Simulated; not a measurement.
Compressing Ti$_{2}$C

Method: DFT PBE, scalar-relativistic, plane waves, PAW. Run with 420 eV cutoff, 15×15×15 k-mesh, Gaussian smearing of 0.10 eV, no spin polarisation.

The relaxed crystal:

```
Ti C
1.0
     1.54176    0.89013    4.82813
    -1.54176    0.89013    4.82813
     0.00000   -1.78027    4.82813
Ti C
2 1
Direct
  0.24529 0.24529 0.24529
  0.75471 0.75471 0.75471
  0.50000 0.50000 0.50000
```

Cell and atoms are relaxed at each pressure within the symmetry of the start, at zero temperature, so transitions that lower the symmetry aren't seen. The k-mesh given is that at zero pressure and may differ at others. a, b and c are the lengths of the cell vectors above. ΔH is E + PV over the energy at zero pressure.

| P (GPa) | V (Å³/atom) | V/V0 | a (Å) | b (Å) | c (Å) | α (°) | β (°) | γ (°) | ΔH (eV/atom) |
| --- | --- | --- | --- | --- | --- | --- | --- | --- | --- |
| -3 | 13.57 | 1.024 | 5.201 | 5.201 | 5.201 | 34.7 | 34.7 | 34.7 | -0.251 |
| 0 | 13.25 | 1.000 | 5.146 | 5.146 | 5.146 | 34.9 | 34.9 | 34.9 | 0.000 |
| 3 | 12.97 | 0.979 | 5.099 | 5.099 | 5.099 | 35.0 | 35.0 | 35.0 | 0.245 |
| 8 | ? | ? | ? | ? | ? | ? | ? | ? | ? |
| 15 | ? | ? | ? | ? | ? | ? | ? | ? | ? |
| 30 | 11.33 | 0.855 | 4.823 | 4.823 | 4.823 | 35.6 | 35.6 | 35.6 | 2.276 |
| 60 | 10.24 | 0.773 | 4.619 | 4.619 | 4.619 | 36.2 | 36.2 | 36.2 | 4.289 |

Task: What stands in the row for 8 GPa?

Result: V 12.57 Å³/atom; V/V0 0.948; a 5.032 Å; b 5.032 Å; c 5.032 Å; α 35.1 °; β 35.1 °; γ 35.1 °; ΔH 0.644 eV/atom.

Task: What stands in the row for 15 GPa?

Result: V 12.10 Å³/atom; V/V0 0.913; a 4.954 Å; b 4.954 Å; c 4.954 Å; α 35.3 °; β 35.3 °; γ 35.3 °; ΔH 1.182 eV/atom.

Cost: 7 of the runs behind this (inputs of 3 atoms) took 68 s to 3.1 min of wall time each (median 2.2 min), on one thread of Intel Xeon 6975P-C (Granite Rapids), where recorded. Of these: PBE cell relaxation, 68 s. Some hosts were shared with other jobs. The program was a development build.
